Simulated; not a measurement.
## LiBr under changes of volume

One of the cells (20.812 Å³/atom); the others are scaled copies at fixed shape and fractional positions:

```
Br Li
1.0
     0.00000    2.75065    2.75065
     2.75065    0.00000    2.75065
     2.75065    2.75065    0.00000
Br Li
1 1
Direct
  0.50000 0.50000 0.50000
  0.00000 0.00000 0.00000
```

- Program: an electronic-structure code
- Functional: LDA
- Potentials or basis: all-electron LAPW, scalar-relativistic
- Cutoff: 142 eV (chosen from the basis error)
- Basis error allowed: 0.001 eV/atom
- k mesh: 8 × 8 × 8
- Occupations: fermi-dirac, width 0.05 eV
- Spin: no spin polarisation

```tsv
volume (Å³/atom)	energy over the lowest point (meV/atom)	pressure (GPa)	gap on the mesh (eV)
19.563	0.00	-1.3	4.93
19.979	4.19	-1.9	4.83
20.395	9.70	-2.4	4.73
20.812	?	?	?
21.228	24.16	-3.2	4.56
21.644	32.84	-3.5	4.48
22.060	42.34	-3.8	4.40
```

What does the run at 20.812 Å³/atom give?

Energy over the lowest point 16.41 meV/atom; pressure -2.8 GPa; gap on the mesh 4.64 eV.

Worked out: A Birch-Murnaghan fit of order 3 (a polynomial in V^(-2/3)) to the other rows has no minimum within the range. It gives 16.41 meV/atom at 20.812 Å³/atom, against the run's 16.41, and -dE/dV = -2.8 GPa, against -2.8. A straight line through the other rows of the gap, of slope -4.39 eV per unit of ln V (its deformation potential), gives 4.65 eV, against the run's 4.64.

Energies are extrapolated to zero smearing.

Spin-orbit coupling on Br is left out.

Timing: 7 timed runs behind this (LDA single point; inputs of 2 atoms) took 1.9 to 2.3 s of wall time each (median 2 s), on one thread of Intel Xeon Platinum 8488C (Sapphire Rapids). Launch command: `dft run input.yaml --threads 1 --pin off --max-ram 3072MiB --backend cpu --events-out ev --progress --plain --runs-dir out`. The hosts were shared, so the times are rough. The program was a development build.
